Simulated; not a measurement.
## TaAl3 under changes of volume

One of the cells (15.751 Å³/atom); the others are scaled copies at fixed shape and fractional positions:

```
CELL_PARAMETERS angstrom
-1.92060 1.92060 4.27010
1.92060 -1.92060 4.27010
1.92060 1.92060 -4.27010
ATOMIC_POSITIONS crystal
Ta 0.50000 0.50000 0.00000
Al 0.25000 0.75000 0.50000
Al 0.75000 0.25000 0.50000
Al 0.00000 0.00000 0.00000
```

```yaml
Program: an electronic-structure code
Functional: PBEsol
Potentials_or_basis: built-in PAW
Cutoff: "420 eV (not typed: the program's choice for these potentials)"
k_mesh: 10 × 10 × 10
Occupations: fermi-dirac, width 0.05 eV
Spin: no spin polarisation
```

```tsv
volume (Å³/atom)	energy over the lowest point (meV/atom)	pressure (GPa)
14.806	?	?
15.121	5.58	4.4
15.436	0.00	1.3
15.751	0.20	-1.5
16.066	5.62	-4.0
16.381	15.76	-6.3
16.696	30.16	-8.3
```

Q: What does the run at 14.806 Å³/atom give?

A: Energy over the lowest point 17.56 meV/atom; pressure 7.9 GPa.

Worked out: A Birch-Murnaghan fit of order 3 (a polynomial in V^(-2/3)) to the other rows has its minimum at 15.58 Å³/atom with B0 = V·E''(V) = 139 GPa and B' = 4.0 at fixed shape and positions, which overstates the stiffness. It gives 17.56 meV/atom at 14.806 Å³/atom, against the run's 17.56, and -dE/dV = 7.8 GPa, against 7.9.

Energies are extrapolated to zero smearing.

Caveats: the PAW data sets come from PBE, with cores solved anew for the run's functional, which leaves a small shift of forces and pressure.

Run times: 7 timed runs behind this (PBEsol single point; inputs of 4 atoms) took 3.4 to 3.6 s of wall time each (median 3.4 s), on one thread of Intel Xeon at 2.3 GHz. Launch command: `dft run input.yaml --threads 1 --pin off --max-ram 3584MiB --backend cpu --events-out ev --progress --plain --runs-dir out`. The hosts were shared with other jobs. The program was a development build.
